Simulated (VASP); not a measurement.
# MgO2 (Pa-3) in VASP: notebook

The runs below take MgO2 through single point, relaxation of cell and atoms, with PBE, PBEsol+D4, PBEsol+rVV10, RPBE+D3, RPBE+D3(BJ).

Program: VASP 6.6.1. These are calculated values, not measurements. Logs are shortened: lines on timing, memory, paths and dates and some standing lists are left out, and cuts for length are marked.

## (1) The crystal as given

It takes space group Pa-3 (No. 205, cubic). The conventional cell has a = 4.829 Å, b = 4.829 Å, c = 4.829 Å, α = 90.00°, β = 90.00°, γ = 90.00°. Mg (site symmetry -3) has 6 O at 2.07 Å as nearest neighbours. Around O (site symmetry 3) lie 1 O at 1.50 Å.

The cell is a database's computed one.

## (2) Single point, PBE

The input, INCAR:

```
ALGO = Normal ; EDIFF = 1E-6
ENCUT = 520 ; GGA = PE
ISIF = 2 ; ISMEAR = 0
LASPH = True ; LCHARG = False
LREAL = False ; LWAVE = False
NELM = 80 ; PREC = Accurate
SIGMA = 0.014
```

The input, KPOINTS:

```
k-points
0
Gamma
  6 6 6
```

The input, POSCAR:

```
MgO2
1.0
    4.8286124700      0.0000000000      0.0000000000
    0.0000000000      4.8286124700      0.0000000000
    0.0000000000      0.0000000000      4.8286124700
Mg O
4 8
Direct
    0.0000000000      0.0000000000      0.0000000000
    0.5000000000      0.0000000000      0.5000000000
    0.5000000000      0.5000000000      0.0000000000
    0.0000000000      0.5000000000      0.5000000000
    0.5894244400      0.9105755600      0.0894244400
    0.9105755600      0.0894244400      0.5894244400
    0.0894244400      0.5894244400      0.9105755600
    0.4105755600      0.4105755600      0.4105755600
    0.5894244400      0.5894244400      0.5894244400
    0.9105755600      0.4105755600      0.0894244400
    0.0894244400      0.9105755600      0.4105755600
    0.4105755600      0.0894244400      0.9105755600
```

Potentials or basis: VASP PAW PBE potentials, release 64 (Mg, O).

Run with:

```bash
$ cat potpaw_PBE.64/Mg/POTCAR potpaw_PBE.64/O/POTCAR > POTCAR
$ mpirun -np 1 vasp_std > vasp.out
```

OUTCAR:

```text
EDIFF = 1E-6
   ENCUT = 520
   GGA = PE
   ISIF = 2
   ISMEAR = 0
   LASPH = True
   LREAL = False
   NELM = 80
   PREC = Accurate

 ion  position               nearest neighbor table
   1  0.000  0.000  0.000-   5 2.07   6 2.07   7 2.07  10 2.07  11 2.07  12 2.07   2 3.41   3 3.41
                             4 3.41   2 3.41   4 3.41   3 3.41   4 3.41   4 3.41   2 3.41   3 3.41
   2  0.500  0.000  0.500-   5 2.07   6 2.07   8 2.07   9 2.07  11 2.07  12 2.07   1 3.41   3 3.41
                             4 3.41   1 3.41   3 3.41   3 3.41   4 3.41   3 3.41   1 3.41   4 3.41
   3  0.500  0.500  0.000-   5 2.07   7 2.07   8 2.07   9 2.07  10 2.07  12 2.07   1 3.41   2 3.41
                             4 3.41   2 3.41   4 3.41   1 3.41   2 3.41   2 3.41   1 3.41   4 3.41
   4  0.000  0.500  0.500-   6 2.07   7 2.07   8 2.07   9 2.07  10 2.07  11 2.07   1 3.41   2 3.41
                             3 3.41   1 3.41   3 3.41   1 3.41   2 3.41   1 3.41   2 3.41   3 3.41
   5  0.589  0.911  0.089-  12 1.50   2 2.07   3 2.07   1 2.07
   6  0.911  0.089  0.589-  11 1.50   2 2.07   4 2.07   1 2.07
   7  0.089  0.589  0.911-  10 1.50   3 2.07   4 2.07   1 2.07
   8  0.411  0.411  0.411-   9 1.50   3 2.07   4 2.07   2 2.07
   9  0.589  0.589  0.589-   8 1.50   3 2.07   4 2.07   2 2.07
  10  0.911  0.411  0.089-   7 1.50   3 2.07   4 2.07   1 2.07
  11  0.089  0.911  0.411-   6 1.50   2 2.07   4 2.07   1 2.07
  12  0.411  0.089  0.911-   5 1.50   2 2.07   3 2.07   1 2.07

  LATTYP: Found a simple cubic cell.
 ALAT       =     4.8286124700

  Lattice vectors:

 A1 = (   4.8286124700,   0.0000000000,   0.0000000000)
 A2 = (   0.0000000000,   4.8286124700,   0.0000000000)
 A3 = (   0.0000000000,   0.0000000000,   4.8286124700)

Analysis of symmetry for initial positions (statically):
=====================================================================
 Subroutine PRICEL returns:
 Original cell was already a primitive cell.

 Routine SETGRP: Setting up the symmetry group for a
 simple cubic supercell.

 Subroutine GETGRP returns: Found 24 space group operations
 (whereof  6 operations were pure point group operations)
 out of a pool of 48 trial point group operations.

The static configuration has the point symmetry S_6 .
 The point group associated with its full space group is T_h .

Analysis of symmetry for dynamics (positions and initial velocities):
=====================================================================
 Subroutine PRICEL returns:
 Original cell was already a primitive cell.

 Routine SETGRP: Setting up the symmetry group for a
 simple cubic supercell.

 Subroutine GETGRP returns: Found 24 space group operations
 (whereof  6 operations were pure point group operations)
 out of a pool of 48 trial point group operations.

The dynamic configuration has the point symmetry S_6 .
 The point group associated with its full space group is T_h .

 Subroutine INISYM returns: Found 24 space group operations
 (whereof  6 operations are pure point group operations),
 and found     1 'primitive' translations

----------------------------------------------------------------------------------------

                                     Primitive cell

  volume of cell :     112.5815

  direct lattice vectors                    reciprocal lattice vectors
     4.828612470  0.000000000  0.000000000     0.207098831  0.000000000  0.000000000
     0.000000000  4.828612470  0.000000000     0.000000000  0.207098831  0.000000000
     0.000000000  0.000000000  4.828612470     0.000000000  0.000000000  0.207098831

  length of vectors
     4.828612470  4.828612470  4.828612470     0.207098831  0.207098831  0.207098831

  position of ions in fractional coordinates (direct lattice)
     0.000000000  0.000000000  0.000000000
     0.500000000  0.000000000  0.500000000
     0.500000000  0.500000000  0.000000000
     0.000000000  0.500000000  0.500000000
     0.589424440  0.910575560  0.089424440
     0.910575560  0.089424440  0.589424440
     0.089424440  0.589424440  0.910575560
     0.410575560  0.410575560  0.410575560
     0.589424440  0.589424440  0.589424440
     0.910575560  0.410575560  0.089424440
     0.089424440  0.910575560  0.410575560
     0.410575560  0.089424440  0.910575560

  ion indices of the primitive-cell ions
   primitive index   ion index
                 1           1
                 2           2
                 3           3
                 4           4
                 5           5
                 6           6
                 7           7
                 8           8
                 9           9
                10          10
                11          11
                12          12

----------------------------------------------------------------------------------------

 KPOINTS: k-points

Automatic generation of k-mesh.
 Grid dimensions read from file:
 generate k-points for:    6    6    6

 Generating k-lattice:

  Cartesian coordinates                     Fractional coordinates (reciprocal lattice)
     0.034516472  0.000000000  0.000000000     0.166666667  0.000000000  0.000000000
     0.000000000  0.034516472  0.000000000     0.000000000  0.166666667  0.000000000
     0.000000000  0.000000000  0.034516472     0.000000000  0.000000000  0.166666667

  Length of vectors
     0.034516472  0.034516472  0.034516472

  Shift w.r.t. Gamma in fractional coordinates (k-lattice)
     0.000000000  0.000000000  0.000000000

 Subroutine IBZKPT returns following result:
 ===========================================

 Found     24 irreducible k-points:

 Following reciprocal coordinates:
            Coordinates               Weight
  0.000000  0.000000  0.000000      1.000000
  0.166667  0.000000  0.000000      6.000000
  0.333333  0.000000  0.000000      6.000000
  0.500000  0.000000  0.000000      3.000000
  0.166667  0.166667  0.000000     12.000000
  0.333333  0.166667  0.000000     12.000000
[... 16 lines left out ...]
  0.500000  0.500000  0.333333      6.000000
  0.500000  0.500000  0.500000      1.000000
   k-points           NKPTS =     24   k-points in BZ     NKDIM =     24   number of bands    NBANDS=     35
   number of dos      NEDOS =    301   number of ions     NIONS =     12
   total plane-waves  NPLWV =  46656
   dimension x,y,z NGX =    36 NGY =   36 NGZ =   36
   dimension x,y,z NGXF=    72 NGYF=   72 NGZF=   72
   ions per type =               4   8
   NGX,Y,Z   is equivalent  to a cutoff of  12.39, 12.39, 12.39 a.u.
   NGXF,Y,Z  is equivalent  to a cutoff of  24.79, 24.79, 24.79 a.u.
 SYSTEM =  unknown system
   PREC   = accura    normal or accurate (medium, high low for compatibility)
   ISTART =      0    job   : 0-new  1-cont  2-samecut
   ICHARG =      2    charge: 1-file 2-atom 10-const
   ISPIN  =      1    spin polarized calculation?
   LNONCOLLINEAR =      F non collinear calculations
   LSORBIT =      F    spin-orbit coupling
   LASPH  =      T    aspherical Exc in radial PAW
   ENCUT  =  520.0 eV  38.22 Ry    6.18 a.u.   8.98  8.98  8.98*2*pi/ulx,y,z
   NELM   =     80;   NELMIN=  2; NELMDL= -5     # of ELM steps
   EDIFF  = 0.1E-05   stopping-criterion for ELM
   LREAL  =      F    real-space projection
   EDIFFG = 0.1E-04   stopping-criterion for IOM
   NSW    =      0    number of steps for IOM
   IBRION =     -1    ionic relax: 0-MD 1-quasi-New 2-CG
   NFREE  =      0    steps in history (QN), initial steepest desc. (CG)
   ISIF   =      2    stress and relaxation
   ISYM   =      2    0-nonsym 1-usesym 2-fastsym
   POTIM  = 0.5000    time-step for ionic-motion
   TEBEG  =    0.0;   TEEND  =   0.0 temperature during run
   PSTRESS=    0.0 pullay stress
   NELECT =      56.0000    total number of electrons
   NUPDOWN=      -1.0000    fix difference up-down
   EMIN   =  10.00;   EMAX   =-10.00  energy-range for DOS
   EFERMI =   0.00;   METHOD = LEGACY
   ISMEAR =     0;   SIGMA  =   0.01  broadening in eV -4-tet -1-fermi 0-gaus
   EFERMI_NEDOS =   21; number of points for ismear=-14 and -15
   IALGO  =     38    algorithm
   IMIX   =      4    mixing-type and parameters
     AMIX     =   0.40;   BMIX     =  1.00
     AMIX_MAG =   1.60;   BMIX_MAG =  1.00
  volume/ion in A,a.u.               =       9.38        63.31
  Fermi-wavevector in a.u.,A,eV,Ry     =   1.297125  2.451211 22.892254  1.682533
  Thomas-Fermi vector in A             =   2.428537
   LORBIT       =      0    0 simple, 1 ext, 2 COOP (PROOUT), +10 PAW based schemes
   GGA     = PE    functional components
   LHFCALC =     F    Hartree Fock is set to
   AEXX    =    0.0000 exact exchange contribution
   IVDW    =     0    specifies the selected vdW correction
   LEPSILON=     F    determine dielectric tensor
   LRPA    =     F    only Hartree local field effects (RPA)
 non-spin polarized calculation
 Gauss-broadening in eV      SIGMA  =   0.01
  energy-cutoff  :      520.00
  volume of cell :      112.58
 maximum number of plane-waves:      3068
   NGX = 17   NGY = 17   NGZ = 17

 number of electron      56.0000108 magnetization

 Free energy of the ion-electron system (eV)
  ---------------------------------------------------
  ext. energy  EPLUGINS =         0.00000000
  ---------------------------------------------------
  free energy    TOTEN  =       -66.20586364 eV

  energy without entropy =      -66.20586364  energy(sigma->0) =      -66.20586364

 E-fermi :   3.0062     XC(G=0): -10.7868

 val. band max:        2.9457505878   @ k =   0.0000   0.0000   0.0000
 cond. band min:       6.8992118976   @ k =   0.3333   0.1667   0.1667
 fundamental gap:      3.9534613098
 Fermi energy:         3.0061677222

 k-point     1 :       0.0000    0.0000    0.0000
  band No.  band energies     occupation
      1     -18.1871      2.00000
      2     -17.3814      2.00000
      3     -17.3814      2.00000
      4     -17.3814      2.00000
      5     -11.7998      2.00000
      6     -11.7998      2.00000
[... 901 lines left out ...]
     34      12.4931      0.00000
     35      12.4931      0.00000

------------------------ aborting loop because EDIFF is reached ----------------------------------------

  FORCE on cell =-STRESS in cart. coord.  units (eV):
  Direction    XX          YY          ZZ          XY          YZ          ZX
  --------------------------------------------------------------------------------------
  -------------------------------------------------------------------------------------
  Total        3.7207030      3.7207030      3.7207030     -0.0000000     -0.0000000      0.0000000
  in kB       52.9503130     52.9503130     52.9503130     -0.0000000     -0.0000000      0.0000000
  external PRESSURE =      52.9503130 kB  Pullay stress =       0.0000000 kB

 VOLUME and BASIS-vectors are now :
 -----------------------------------------------------------------------------
  energy-cutoff  :      520.00
  volume of cell :      112.58
      direct lattice vectors                 reciprocal lattice vectors
     4.828612470  0.000000000  0.000000000     0.207098831  0.000000000  0.000000000
     0.000000000  4.828612470  0.000000000     0.000000000  0.207098831  0.000000000
     0.000000000  0.000000000  4.828612470     0.000000000  0.000000000  0.207098831

 POSITION                                       TOTAL-FORCE (eV/Angst)
 -----------------------------------------------------------------------------------
      0.00000      0.00000      0.00000        -0.000000      0.000000      0.000000
      2.41431      0.00000      2.41431        -0.000000      0.000000      0.000000
      2.41431      2.41431      0.00000        -0.000000      0.000000      0.000000
      0.00000      2.41431      2.41431        -0.000000      0.000000      0.000000
      2.84610      4.39682      0.43180         0.049725     -0.049725      0.049725
      4.39682      0.43180      2.84610        -0.049725      0.049725      0.049725
      0.43180      2.84610      4.39682         0.049725      0.049725     -0.049725
      1.98251      1.98251      1.98251        -0.049725     -0.049725     -0.049725
      2.84610      2.84610      2.84610         0.049725      0.049725      0.049725
      4.39682      1.98251      0.43180        -0.049725     -0.049725      0.049725
      0.43180      4.39682      1.98251         0.049725     -0.049725     -0.049725
      1.98251      0.43180      4.39682        -0.049725      0.049725     -0.049725
 -----------------------------------------------------------------------------------
    total drift:                                0.000000      0.000000      0.000000

  FREE ENERGIE OF THE ION-ELECTRON SYSTEM (eV)
  ---------------------------------------------------
  free  energy   TOTEN  =       -66.2058636398 eV

  energy  without entropy=      -66.2058636398  energy(sigma->0) =      -66.20586364
```

Wall time 69 s (1 thread of Intel Xeon Platinum 8375C at 2.90GHz (Ice Lake), shared host); peak memory 0.23 GiB.

Results:

- Free energy: -66.2059 eV
- Pressure: 5.3 GPa
- Largest force: 0.086 eV/Å
- Band gap on the k mesh: 3.95 eV, indirect (least direct gap 4.08 eV)

Forces on the atoms (eV/Å):
```
Mg   0.000  0.000  0.000
Mg   0.000  0.000  0.000
Mg   0.000  0.000  0.000
Mg   0.000  0.000  0.000
O    0.050 -0.050  0.050
O   -0.050  0.050  0.050
O    0.050  0.050 -0.050
O   -0.050 -0.050 -0.050
O    0.050  0.050  0.050
O   -0.050 -0.050  0.050
O    0.050 -0.050 -0.050
O   -0.050  0.050 -0.050
```

A k mesh can miss the band edges. Expect the measured gap to be larger: semilocal functionals such as PBE lack the derivative discontinuity.

## (3) Relaxation of cell and atoms, PBEsol+D4

The input, INCAR:

```
PREC = Accurate ; ENCUT = 600
EDIFF = 1E-6 ; ISMEAR = -1
SIGMA = 0.05 ; LREAL = False
LASPH = True ; NELM = 80
ALGO = Fast ; ISIF = 3
LWAVE = False ; LCHARG = False
GGA = PS ; IVDW = 13
IBRION = 2 ; NSW = 60
EDIFFG = -0.02
```

The input, KPOINTS:

```
Automatic mesh
0
Gamma
  6 6 6
```

POSCAR is that of step 2.

Potentials or basis: VASP PAW PBE potentials, release 64 (Mg, O).

Run with:

```bash
$ cat potpaw_PBE.64/Mg/POTCAR potpaw_PBE.64/O/POTCAR > POTCAR
$ mpirun -np 1 vasp_std > vasp.out
```

Run time: 5.1 min. Hardware: 1 thread of Intel Xeon Platinum 8375C at 2.90GHz (Ice Lake), shared host; peak memory 0.3 GiB.

It converged, with:

- Free energy: -70.7585 eV
- Relaxed volume: 9.31 Å³/atom
- Relaxed cell: a = 4.817 Å, b = 4.817 Å, c = 4.817 Å, α = 90.00°, β = 90.00°, γ = 90.00°
- Space group after relaxing (to 0.05 Å): Pa-3 (No. 205)
- Energy gained by relaxing: 0.4 meV/atom
- Ionic steps: 4
- Pressure after relaxing: 0.0 GPa
- Largest force after relaxing: 0.004 eV/Å
- Band gap on the k mesh: 3.93 eV, indirect (least direct gap 4.06 eV)
- Dispersion energy per atom: -0.079 eV

Forces in eV/Å, atoms in the order of the input:
```
Mg   0.000  0.000  0.000
Mg   0.000  0.000  0.000
Mg   0.000  0.000  0.000
Mg   0.000  0.000  0.000
O   -0.002  0.002 -0.002
O    0.002 -0.002 -0.002
O   -0.002 -0.002  0.002
O    0.002  0.002  0.002
O   -0.002 -0.002 -0.002
O    0.002  0.002 -0.002
O   -0.002  0.002  0.002
O    0.002 -0.002  0.002
```

Step by step:
| step | energy change (eV) | largest force (eV/Å) | pressure (GPa) | volume (Å³) |
| --- | --- | --- | --- | --- |
| 1 | 0.0000 | 0.1729 | -1.27 | 112.58 |
| 2 | 0.0037 | 0.3172 | 1.12 | 111.37 |
| 3 | -0.0046 | 0.0308 | -0.29 | 112.06 |
| 4 | -0.0049 | 0.0038 | 0.04 | 111.78 |

Final structure:
```yaml
crystal:
  lattice:
    - [4.81711, 0.00000, 0.00000]
    - [0.00000, 4.81711, 0.00000]
    - [0.00000, 0.00000, 4.81711]
  atoms:
    - { symbol: Mg, position: [0.00000, 0.00000, 0.00000] }
    - { symbol: Mg, position: [0.50000, 0.00000, 0.50000] }
    - { symbol: Mg, position: [0.50000, 0.50000, 0.00000] }
    - { symbol: Mg, position: [0.00000, 0.50000, 0.50000] }
    - { symbol: O, position: [0.58912, 0.91088, 0.08912] }
    - { symbol: O, position: [0.91088, 0.08912, 0.58912] }
    - { symbol: O, position: [0.08912, 0.58912, 0.91088] }
    - { symbol: O, position: [0.41088, 0.41088, 0.41088] }
    - { symbol: O, position: [0.58912, 0.58912, 0.58912] }
    - { symbol: O, position: [0.91088, 0.41088, 0.08912] }
    - { symbol: O, position: [0.08912, 0.91088, 0.41088] }
    - { symbol: O, position: [0.41088, 0.08912, 0.91088] }
```

Levels at points of the mesh, in eV from the valence-band top:
```csv
k point,band 25,band 26,band 27,band 28,band 29,band 30,band 31,band 32
"(0.00, 0.00, 0.00)",-0.51,-0.51,0.00,0.00,4.58,4.60,4.60,4.60
"(0.50, 0.00, 0.00)",-0.74,-0.74,-0.12,-0.12,3.99,3.99,4.44,4.44
"(0.50, 0.50, 0.00)",-0.50,-0.50,-0.50,-0.50,4.21,4.21,4.21,4.21
"(0.50, 0.50, 0.50)",-0.57,-0.57,-0.57,-0.57,4.52,4.52,4.52,4.52
```

Caveat: the PAW data sets were made with another functional, which shifts forces and pressure a little. A k mesh can miss the band edges.

## (4) Relaxation of cell and atoms, PBEsol+rVV10

The input, INCAR:

```
PREC = Accurate
ENCUT = 600
EDIFF = 1E-7
ISMEAR = -1
SIGMA = 0.05
LREAL = False
LASPH = True
NELM = 60
ALGO = Normal
ISIF = 3
LWAVE = False
LCHARG = False
GGA = PS
LUSE_VDW = True
IVDW_NL = 2
BPARAM = 20.0
CPARAM = 0.0093
IBRION = 2
NSW = 40
EDIFFG = -0.005
```

KPOINTS is that of step 3.

POSCAR is that of step 3.

Run with:

```bash
$ cat potpaw_PBE.64/Mg/POTCAR potpaw_PBE.64/O/POTCAR > POTCAR
$ mpirun -np 1 vasp_std > vasp.out
```

Wall time 6.5 min (1 thread of Intel Xeon Platinum 8375C at 2.90GHz (Ice Lake), shared host); peak memory 0.53 GiB.

The run converged. Its results:

```
Free energy                            : -68.9866 eV
Relaxed volume                         : 9.37 Å³/atom
Relaxed cell                           : a = 4.826 Å, b = 4.826 Å, c = 4.826 Å, α = 90.00°, β = 90.00°, γ = 90.00°
Space group after relaxing (to 0.05 Å) : Pa-3 (No. 205)
Energy gained by relaxing              : 0.2 meV/atom
Ionic steps                            : 3
Pressure after relaxing                : 0.1 GPa
Largest force after relaxing           : 0.003 eV/Å
Band gap on the k mesh                 : 3.90 eV, indirect (least direct gap 4.03 eV)
```

Forces in eV/Å, atoms in the order of the input:
```
Mg   0.000  0.000  0.000
Mg   0.000  0.000  0.000
Mg   0.000  0.000  0.000
Mg   0.000  0.000  0.000
O   -0.002  0.002 -0.002
O    0.002 -0.002 -0.002
O   -0.002 -0.002  0.002
O    0.002  0.002  0.002
O   -0.002 -0.002 -0.002
O    0.002  0.002 -0.002
O   -0.002  0.002  0.002
O    0.002 -0.002  0.002
```

The path:
```tsv
step	energy change (eV)	largest force (eV/Å)	pressure (GPa)	volume (Å³)
1	0.0000	0.1705	-0.40	112.58
2	0.0031	0.2572	0.80	112.20
3	-0.0025	0.0031	0.07	112.43
```

Final structure:
```yaml
crystal:
  lattice:
    - [4.82642, 0.00000, 0.00000]
    - [0.00000, 4.82642, 0.00000]
    - [0.00000, 0.00000, 4.82642]
  atoms:
    - { symbol: Mg, position: [0.00000, 0.00000, 0.00000] }
    - { symbol: Mg, position: [0.50000, 0.00000, 0.50000] }
    - { symbol: Mg, position: [0.50000, 0.50000, 0.00000] }
    - { symbol: Mg, position: [0.00000, 0.50000, 0.50000] }
    - { symbol: O, position: [0.58903, 0.91097, 0.08903] }
    - { symbol: O, position: [0.91097, 0.08903, 0.58903] }
    - { symbol: O, position: [0.08903, 0.58903, 0.91097] }
    - { symbol: O, position: [0.41097, 0.41097, 0.41097] }
    - { symbol: O, position: [0.58903, 0.58903, 0.58903] }
    - { symbol: O, position: [0.91097, 0.41097, 0.08903] }
    - { symbol: O, position: [0.08903, 0.91097, 0.41097] }
    - { symbol: O, position: [0.41097, 0.08903, 0.91097] }
```

Levels at points of the mesh, in eV from the valence-band top:
```
           k point  band 25  band 26  band 27  band 28  band 29  band 30  band 31  band 32
(0.00, 0.00, 0.00)    -0.51    -0.51     0.00     0.00     4.56     4.57     4.57     4.57
(0.50, 0.00, 0.00)    -0.73    -0.73    -0.12    -0.12     3.96     3.96     4.42     4.42
(0.50, 0.50, 0.00)    -0.50    -0.50    -0.50    -0.50     4.19     4.19     4.19     4.19
(0.50, 0.50, 0.50)    -0.57    -0.57    -0.57    -0.57     4.50     4.50     4.50     4.50
```

Caveat: the PAW data sets were made with another functional, which shifts forces and pressure a little. A k mesh can miss the band edges.

[end of part 1 of 3]
